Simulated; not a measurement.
# CdH₂O₂: a sublattice moved along a line

Level of theory: DFT PBE+D3(BJ), scalar-relativistic, plane waves, PAW. Settings: plane waves to 420 eV, k-mesh 9×9×6 (Γ-centred), Gaussian smearing 0.05 eV. No spin polarisation. Energies are free energies at this smearing, counted from the undisturbed cell; pressure is positive in compression.

Reference structure (as given, not relaxed at this level; it stands at 1.3 GPa, and it needn't be the usual structure):

```yaml
crystal:
  lattice:
    - [3.51553, 0.00000, 0.00000]
    - [-1.75776, 3.04453, 0.00000]
    - [0.00000, 0.00000, 4.64298]
  atoms:
    - { symbol: Cd, position: [0.00000, 0.00000, 0.00000] }
    - { symbol: H, position: [0.66667, 0.33333, 0.55096] }
    - { symbol: H, position: [0.33333, 0.66667, 0.44904] }
    - { symbol: O, position: [0.66667, 0.33333, 0.75937] }
    - { symbol: O, position: [0.33333, 0.66667, 0.24063] }
```

Every Cd atom is moved by x along the Cartesian unit vector (0.000, -0.876, -0.482); the cell and all other atoms stay fixed.

```tsv
x (Å)	ΔE (meV/cell)	force along x on the moved atoms (eV/Å)	pressure (GPa)	gap on the mesh (eV)
-0.5000	1344.9	7.91	14.2	1.68
-0.2500	229.0	2.09	3.8	1.74
0.0000	0.0	0.00	1.3	1.77
0.3750	609.8	?	?	1.71
```

(1) Give the withheld values.

Results:

(1) force along x on the moved atoms (eV/Å) at x (Å) = 0.3750: -4.20; pressure (GPa) at x (Å) = 0.3750: 7.6.

Cost: 4 of the runs behind this (PBE+D3(BJ) single point; inputs of 5 atoms) took 2.8 to 12 s of wall time each, on one thread (processor not recorded). The program was a development build.
